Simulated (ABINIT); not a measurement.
# CuCl (P6_3mc) in ABINIT: band structure with LDA

Aim: the band structure of CuCl with LDA.

Everything below comes from runs of ABINIT 10.8.3 (patched build). Logs are shortened: lines on timing, memory, paths and dates and some standing lists are left out, and cuts for length are marked. The log counts tension as positive stress, the text compression.

**1. The structure**

Symmetry: P6_3mc, No. 186, hexagonal system. The conventional cell has a = 3.910 Å, b = 3.910 Å, c = 6.420 Å, α = 90.00°, β = 90.00°, γ = 120.00°. Cu (site symmetry 3m) is surrounded by 4 Cl at 2.38 to 2.47 Å. Cl (site symmetry 3m) has 4 Cu at 2.38 to 2.47 Å as nearest neighbours.

**2. Band structure, LDA**

File run.abi:

```
# Datasets: ground state, then fixed potential
ndtset 2

# Pseudopotentials
pp_dirpath "./"
pseudos "Cu.LDA_PW-JTH.xml, Cl.LDA_PW-JTH.xml"

# Structure
acell 3*1.0 Angstrom
rprim
     3.9100000000     0.0000000000     0.0000000000
    -1.9550000000     3.3861593288     0.0000000000
     0.0000000000     0.0000000000     6.4200000000
ntypat 2
znucl 29 17
natom 4
typat 1 1 2 2
xred
     0.6666666667     0.3333333333     0.5000000000
     0.3333333333     0.6666666667     0.0000000000
     0.6666666667     0.3333333333     0.8850000000
     0.3333333333     0.6666666667     0.3850000000

# Plane-wave basis
ecut 26.0
pawecutdg 48.0

# Exchange and correlation
ixc 7

# Bands and occupations
occopt 3
tsmear 0.00183747

# SCF cycle
nstep 100

# Output
iomode 3
prtwf 0
prteig 0
prtebands 0
prtden1 1

# Dataset 1
kptopt1 1
ngkpt1 8 8 4
nshiftk1 1
shiftk1 0.0 0.0 0.0
nband1 32
tolvrs1 1.0e-9

# Dataset 2: bands along G-M-K-G-A-L-H-A
iscf2 -2
getden2 1
nband2 38
nbdbuf2 4
tolwfr2 1.0e-11
kptopt2 -7
ndivsm2 6
prteig2 1
kptbounds2
     0.0000000000     0.0000000000     0.0000000000
     0.5000000000     0.0000000000     0.0000000000
     0.3333333333     0.3333333333     0.0000000000
     0.0000000000     0.0000000000     0.0000000000
     0.0000000000     0.0000000000     0.5000000000
     0.5000000000     0.0000000000     0.5000000000
     0.3333333333     0.3333333333     0.5000000000
     0.0000000000     0.0000000000     0.5000000000
```

Potentials or basis: JTH PAW LDA v2.0.

On the command line:

```bash
> abinit run.abi > log 2>&1
```

run.abo:

```text
.Version 10.8.3 of ABINIT
 DATASET    1 : space group P6_3 m c (#186); Bravais hP (primitive hexag.)
================================================================================
 Values of the parameters that define the memory need for DATASET  1.
     intxc =       0    ionmov =       0      iscf =      17    lmnmax =      18
     lnmax =       6     mgfft =      60  mpssoang =       3    mqgrid =    3784
     natom =       4  nloc_mem =       2    nspden =       1   nspinor =       1
    nsppol =       1      nsym =      12    n1xccc =       1    ntypat =       2
    occopt =       3   xclevel =       1
       mpw =        3660          nfft =       77760          nkpt =          30
 PAW method is used; the additional fine FFT grid is defined by:
   mgfftf=        80    nfftf =    184320
================================================================================
================================================================================

 DATASET    2 : space group P6_3 m c (#186); Bravais hP (primitive hexag.)
================================================================================
 Values of the parameters that define the memory need for DATASET  2.
     intxc =       0    ionmov =       0      iscf =      -2    lmnmax =      18
     lnmax =       6     mgfft =      60  mpssoang =       3    mqgrid =    3784
     natom =       4  nloc_mem =       2    nspden =       1   nspinor =       1
    nsppol =       1      nsym =      12    n1xccc =       1    ntypat =       2
    occopt =       3   xclevel =       1
       mpw =        3670          nfft =       77760          nkpt =          69
 PAW method is used; the additional fine FFT grid is defined by:
   mgfftf=        80    nfftf =    184320
================================================================================
================================================================================

--------------------------------------------------------------------------------
------------- Echo of variables that govern the present computation ------------
--------------------------------------------------------------------------------
 -outvars: echo values of preprocessed input variables --------
            acell      1.8897261259E+00  1.8897261259E+00  1.8897261259E+00 Bohr
              amu      6.35460000E+01  3.54527000E+01
             ecut      2.60000000E+01 Hartree
           getden1          0
           getden2          1
             iscf1         17
             iscf2         -2
[... 1260 lines left out ...]
       0.666666666667      0.333333333333      0.500000000000
       0.333333333333      0.666666666667      0.000000000000
       0.666666666667      0.333333333333      0.885000000000
       0.333333333333      0.666666666667      0.385000000000

 cartesian coordinates (angstrom) at end:
    1      1.95500000000000     1.12871977626667     3.21000000000000
    2      0.00000000000000     2.25743955253333     0.00000000000000
    3      1.95500000000000     1.12871977626667     5.68170000000000
    4      0.00000000000000     2.25743955253333     2.47170000000000
 length scales=  1.889726125908  1.889726125908  1.889726125908 bohr
              =  1.000000000000  1.000000000000  1.000000000000 angstroms
 Eigenvalues (hartree) for nkpt=  69  k points:
 kpt#   1, nband= 38, wtk=  1.00000, kpt=  0.0000  0.0000  0.0000 (reduced coord)
  -3.93284   -3.93284   -2.38463   -2.38463   -2.38463   -2.38463   -2.38450   -2.38449
  -0.49229   -0.47837   -0.10971   -0.05690   -0.05690   -0.05497   -0.05497   -0.04791
   0.06185    0.06185    0.06833    0.06833    0.07085    0.09934    0.09934    0.10697
   0.11530    0.11530    0.12618    0.20340    0.34868    0.35493    0.35493    0.36194
   0.38953    0.38953    0.48050    0.48050    0.52392    0.54582
 kpt#   2, nband= 38, wtk=  1.00000, kpt=  0.0455  0.0000  0.0000 (reduced coord)
  -3.93284   -3.93284   -2.38463   -2.38463   -2.38463   -2.38463   -2.38450   -2.38449
  -0.49205   -0.47824   -0.10924   -0.05803   -0.05706   -0.05616   -0.05485   -0.04789
   0.06162    0.06180    0.06810    0.06838    0.07097    0.09821    0.09887    0.10664
   0.11229    0.11492    0.13096    0.20602    0.34767    0.35144    0.35624    0.36383
   0.38727    0.39108    0.47346    0.47858    0.53224    0.54846
 kpt#   3, nband= 38, wtk=  1.00000, kpt=  0.0909  0.0000  0.0000 (reduced coord)
  -3.93284   -3.93284   -2.38464   -2.38463   -2.38463   -2.38463   -2.38450   -2.38449
  -0.49133   -0.47787   -0.10784   -0.06143   -0.05939   -0.05744   -0.05460   -0.04784
   0.06097    0.06170    0.06751    0.06851    0.07128    0.09511    0.09750    0.10543
   0.10813    0.11382    0.14046    0.21323    0.34014    0.34867    0.35998    0.36717
[... 383 lines left out ...]
   0.10522    0.10522    0.19360    0.19360    0.31604    0.31604    0.36271    0.36271
   0.37046    0.37046    0.52643    0.52644    0.53418    0.53418
 kpt#  68, nband= 38, wtk=  1.00000, kpt=  0.0256  0.0256  0.5000 (reduced coord)
  -3.93284   -3.93284   -2.38463   -2.38463   -2.38463   -2.38463   -2.38449   -2.38449
  -0.48537   -0.48537   -0.08360   -0.08360   -0.05651   -0.05651   -0.05607   -0.05607
   0.06551    0.06551    0.06557    0.06557    0.08609    0.08609    0.10561    0.10561
   0.10639    0.10639    0.18748    0.18748    0.31933    0.31933    0.36436    0.36436
   0.36636    0.36636    0.53358    0.53375    0.53795    0.53996
 kpt#  69, nband= 38, wtk=  1.00000, kpt=  0.0000  0.0000  0.5000 (reduced coord)
  -3.93284   -3.93284   -2.38463   -2.38463   -2.38463   -2.38463   -2.38449   -2.38449
  -0.48555   -0.48555   -0.08337   -0.08337   -0.05605   -0.05605   -0.05605   -0.05605
   0.06558    0.06558    0.06558    0.06558    0.08607    0.08607    0.10679    0.10679
   0.10679    0.10679    0.18524    0.18524    0.32050    0.32050    0.36500    0.36500
   0.36500    0.36500    0.53917    0.53917    0.54086    0.54456

== END DATASET(S) ==============================================================
================================================================================

 -outvars: echo values of variables after computation  --------
            acell      1.8897261259E+00  1.8897261259E+00  1.8897261259E+00 Bohr
           etotal1    -4.2658320407E+02
            fcart1     3.8719741526E-29 -1.9724870465E-29  1.0301078418E-04
                      -3.4164477817E-29  2.2354853193E-29  1.0301078418E-04
                       1.1388159272E-29  6.5749568215E-30 -1.0301078418E-04
                      -1.5943422981E-29 -9.2049395502E-30 -1.0301078418E-04
            rprim      3.9100000000E+00  0.0000000000E+00  0.0000000000E+00
                      -1.9550000000E+00  3.3861593288E+00  0.0000000000E+00
                       0.0000000000E+00  0.0000000000E+00  6.4200000000E+00
           strten1     2.8720652220E-04  2.8720652218E-04  2.8612483745E-04
                       0.0000000000E+00  0.0000000000E+00  0.0000000000E+00
           xangst      1.9550000000E+00  1.1287197763E+00  3.2100000000E+00
                       4.4008163196E-16  2.2574395525E+00  0.0000000000E+00
                       1.9550000000E+00  1.1287197763E+00  5.6817000000E+00
                       4.4008163196E-16  2.2574395525E+00  2.4717000000E+00
             xred      6.6666666667E-01  3.3333333333E-01  5.0000000000E-01
                       3.3333333333E-01  6.6666666667E-01  0.0000000000E+00
                       6.6666666667E-01  3.3333333333E-01  8.8500000000E-01
                       3.3333333333E-01  6.6666666667E-01  3.8500000000E-01
 Calculation completed.
```

Wall time 7.4 min (1 thread of Intel Xeon Platinum 8259CL at 2.50GHz (Skylake/Cascade Lake), shared host); peak memory 0.25 GiB.

What came out:

- Free energy: -11607.9203 eV
- Pressure: -8.4 GPa
- Largest force: 0.005 eV/Å
- Band gap on the k mesh: 0.30 eV, direct
- Band gap along the path: 0.30 eV, direct
- Valence electrons inside the program's atomic spheres: Cu 17.34; Cl 4.31

Forces on the atoms (eV/Å):
```
Cu   0.000  0.000  0.005
Cu   0.000  0.000  0.005
Cl   0.000  0.000 -0.005
Cl   0.000  0.000 -0.005
```

Levels at the corners of the path, in eV from the valence-band top:
```tsv
point	band 24	band 25	band 26	band 27	band 28	band 29
Γ	-0.23	0.00	0.00	0.30	2.40	6.35
M	-1.02	-0.59	-0.58	3.08	3.77	4.64
K	-0.99	-0.80	-0.80	4.35	4.35	4.58
Γ	-0.23	0.00	0.00	0.30	2.40	6.35
A	-0.23	-0.23	-0.23	1.90	1.90	5.58
L	-0.81	-0.79	-0.79	3.13	3.13	5.04
H	-1.09	-0.77	-0.77	4.09	4.09	5.58
A	-0.23	-0.23	-0.23	1.90	1.90	5.58
```

Expect the measured gap to be larger: semilocal functionals such as LDA lack the derivative discontinuity.
